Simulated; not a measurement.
# TiO2: tests of the settings

This session on TiO2 sets out to relax the cell with several choices of dispersion correction.

Method: DFT r2SCAN, scalar-relativistic, plane waves, PAW for the base; runs at other levels say so in their headings and inputs.

1 further run of the same task is left out (set aside as unsound or not needed).

### 1 The starting structure

The structure is monoclinic, space group C2/c (No. 15). The conventional cell has a = 5.412 Å, b = 5.413 Å, c = 5.472 Å, α = 90.00°, β = 118.77°, γ = 90.00°. Ti (site symmetry 2) is surrounded by 6 O at 1.93 to 2.00 Å. O (site symmetry 1) is surrounded by 3 Ti at 1.93 to 2.00 Å.

Cell or atoms stand a little off a more symmetric structure (I4_1/amd at a tolerance of 0.3 Å), so results at this geometry aren't those of that ideal crystal.

As a file:

```
Ti O
1.0
     2.70603   -2.70666    0.00000
     2.70603    2.70666    0.00000
    -2.63353    0.00000    4.79664
Ti O
2 4
Direct
  0.13411 0.86589 0.25000
  0.86589 0.13411 0.75000
  0.33122 0.08876 0.66715
  0.66878 0.91124 0.33285
  0.91124 0.66878 0.83285
  0.08876 0.33122 0.16715
```

The structure comes from the Materials Project (structure only); it is used as listed.

### 2 The base run, which the others are set against

Input file input.yaml:

```yaml
crystal:
  lattice:
    - [2.706034, -2.706655, 0.0]
    - [2.706034, 2.706655, 0.0]
    - [-2.633531, 0.0, 4.796637]
  atoms:
    - { symbol: Ti, position: [0.13411, 0.86589, 0.25] }
    - { symbol: Ti, position: [0.86589, 0.13411, 0.75] }
    - { symbol: O, position: [0.331221, 0.088755, 0.667149] }
    - { symbol: O, position: [0.668779, 0.911245, 0.332851] }
    - { symbol: O, position: [0.911245, 0.668779, 0.832851] }
    - { symbol: O, position: [0.088755, 0.331221, 0.167149] }
basis:
  ecutwfc: 500
kpoints:
  mp_grid: { grid: [8, 8, 6] }
hamiltonian:
  xc: r2scan
scf:
  occupations: { method: gaussian, width: 0.02 }
output:
  forces: true
  stress: true
  eigenvalues: true
  populations: true
  write_density: true
  write_potential: true
  elf: true
  volumetric_format: npy
```

It was run beforehand and gave: -1215.4356 eV/atom at zero smearing, pressure -6.36 GPa, largest force 0.228 eV/Å, gap on the mesh 2.44 eV, in 8 SCF cycles and 13 s.

### 3 Relaxing with dispersion correction D3(BJ)

Input file input.yaml:

```yaml
crystal:
  lattice:
    - [2.706034, -2.706655, 0.0]
    - [2.706034, 2.706655, 0.0]
    - [-2.633531, 0.0, 4.796637]
  atoms:
    - { symbol: Ti, position: [0.13411, 0.86589, 0.25] }
    - { symbol: Ti, position: [0.86589, 0.13411, 0.75] }
    - { symbol: O, position: [0.331221, 0.088755, 0.667149] }
    - { symbol: O, position: [0.668779, 0.911245, 0.332851] }
    - { symbol: O, position: [0.911245, 0.668779, 0.832851] }
    - { symbol: O, position: [0.088755, 0.331221, 0.167149] }
basis:
  ecutwfc: 500
kpoints:
  mp_grid: { grid: [8, 8, 6] }
hamiltonian:
  xc: r2scan
  dispersion: d3bj
scf:
  occupations: { method: gaussian, width: 0.02 }
output:
  forces: true
  stress: true
  eigenvalues: true
relax:
  adjacent_minimum: "off"
  f_tol: 0.01
  max_steps: 60
  cell: { stress_tol: 0.05 }
```

On the command line:

```
> dft run input.yaml --threads 1 --pin off --max-ram 2560MiB --backend cpu --events-out ev --progress --plain --runs-dir out
```

### 4 Relaxing with dispersion correction D3(BJ)+ATM

input.yaml, as its differences from that of step 3:

```diff
@@ -18,3 +18,3 @@
   xc: r2scan
-  dispersion: d3bj
+  dispersion: d3bjatm
 scf:
```

### 5 Relaxation, dispersion correction: D4

input.yaml, as its differences from that of step 4:

```diff
@@ -18,3 +18,3 @@
   xc: r2scan
-  dispersion: d3bjatm
+  dispersion: d4
 scf:
```

### 6 Relaxation, dispersion correction: r2SCAN, rVV10

input.yaml, as its differences from that of step 5:

```diff
@@ -18,3 +18,3 @@
   xc: r2scan
-  dispersion: d4
+  dispersion: rvv10
 scf:
```

(Steps that only read results are left out.)

What results come out of these runs, taken together? Wanted: relaxed volume by dispersion correction.

As calculated:

| quantity | value |
| --- | --- |
| relaxed volume by dispersion correction (Å³/atom) | r2SCAN, none: 11.40; r2SCAN, D3(BJ): 11.31; r2SCAN, D3(BJ)+ATM: 11.33; r2SCAN, D4: 11.32; r2SCAN, none: 11.40; r2SCAN, rVV10: 11.32 |

What this shows: The relaxed volumes span 0.8 %, from r2SCAN, D3(BJ) (smallest) to r2SCAN, none (largest). A measured lattice constant a of TiO2 is 3.7842 Å (a printed reference work, textbook); the calculated 3.773 Å misses it by -0.3 %. That is the cell relaxed with r2SCAN+D3(BJ). Measured lattice constant c of TiO2: 9.5146 Å (a printed reference work, textbook). This calculation gives 9.532 Å (+0.2 %). The calculation is for a static lattice.

**Sources of the measured values.**

**Q: What are the cell and the bond lengths?**

A: Anatase is tetragonal, space group I4₁/amd, with compiled cell edges a = 3.7842 Å and c = 9.5146 Å [6]. A compiled EXAFS result, taken at the Ti K edge, puts the six nearest oxygens at an average of 1.97 Å from titanium [7]; the shell in fact consists of four shorter and two slightly longer bonds. The handbook density of 3.84 g/cm³ [8] is a little over 1% below what this cell implies for stoichiometric TiO₂. The density therefore suits a rough check only.

**Q: Where does direct optical absorption set in?**

A: Ellipsometry at 20 K on an undoped single crystal shows a sharp peak at 3.79 eV for light polarized perpendicular to c, with an Urbach tail below it, and a broader feature at 4.61 eV [5]. For light polarized along c the peak is at 4.13 eV [5]. The 3.79 and 4.13 eV peaks stay in place in a crystal n-doped to 2 × 10¹⁹ cm⁻³ [5]. The source reports strongly bound excitons in anatase [5], so the 3.79 eV peak is not the direct quasiparticle gap, which lies higher by roughly 0.2 eV. The smallest gap is indirect and lies below the peak.

**Q: Where are the Raman lines?**

A: In a commercial powder with crystallites of about 200 nm, excited at 514.5 nm, the Eg modes are at 143.0 (at 298 K), 197.8 and 638.4 cm⁻¹, and the lower B1g mode is at 394.8 cm⁻¹, all at room temperature and within ±0.6 cm⁻¹ [2]. A single position, 516.1 cm⁻¹, is given for both A1g and the upper B1g mode [2], so it cannot test the splitting between them.

**Q: How do the infrared modes respond to strain?**

A: Single-crystal values quoted from earlier work put the two transverse Eu modes at 262.0 and 435 cm⁻¹, and the A2u mode at 367 cm⁻¹ [9]. Epitaxial films on (110) NdGaO₃, stretched in the plane and compressed along c, have lower Eu frequencies at room temperature. In a 20 nm film strained by 1.67% along a and 1.44% along b, the lower mode is at 242.7 or 244.6 cm⁻¹, depending on polarization, and the upper one at 425.8 or 424.9 cm⁻¹ [9]. In films of 80 and 100 nm, with strains of 0.8% or less, the lower mode lies between 252.8 and 257.3 cm⁻¹ [9]. The source regards the shifts in these two films as equal within error, and argues from the small Eu shifts that a dramatic softening of the A2u mode is unlikely [9].

**Q: What is its thermochemistry at room temperature?**

A: Compiled values give an enthalpy of formation from the elements of −224.6 kcal/mol at 298.15 K [1], a standard entropy of 49.9 J/(mol K) at 298 K [3] and a heat capacity Cp of 55.3 J/(mol K) at 298.15 K [4]. The enthalpy is too coarse a test for the energy difference between anatase and rutile, which is only a few kJ/mol.

Sources

[1] a printed reference work, on thermochemical properties of inorganic elements and compounds
[2] "Contactless Temperature Sensing at the Microscale Based on Titanium Dioxide Raman Thermometry" (2021, doi:10.3390/bios11040102)
[3] a printed reference work, on thermochemistry of titanium hydride, halides, oxides, carbide, nitride
[4] a printed reference work, on heat capacities of inorganic compounds
[5] "Strongly bound excitons in anatase TiO2 single crystals and nanoparticles" (2016, arXiv:1601.01244)
[6] a printed reference work, on octahedral connectivity and titanium dioxide polymorph structures
[7] a printed reference work, on structure of silica sonogels and aerogels
[8] a printed reference work, on physical properties and thermochemistry of common oxides
[9] "No clear evidence of ferroelectric order in tensile-strained anatase-TiO2 thin films grown on (110) NdGaO3 substrates" (2016, arXiv:1602.02571)

A printed reference work, textbook reports, for a bulk crystal of TiO2: lattice constant a 3.7842 Å; lattice constant c 9.5146 Å.

Wall-clock times with 6 atoms in the input, where recorded: r2SCAN single point, 17 s; r2SCAN+D3(BJ)+ATM cell relaxation, 66 s; r2SCAN+D4 cell relaxation, 67 s; r2SCAN+D3(BJ) cell relaxation, 68 s; r2SCAN+rVV10 cell relaxation, 1.7 min. They ran on one thread of AMD EPYC 9R45 (Zen 5) or Intel Xeon 6975P-C (Granite Rapids). This isn't a like-for-like benchmark. The hosts were shared, so the times are rough. The program was a development build.
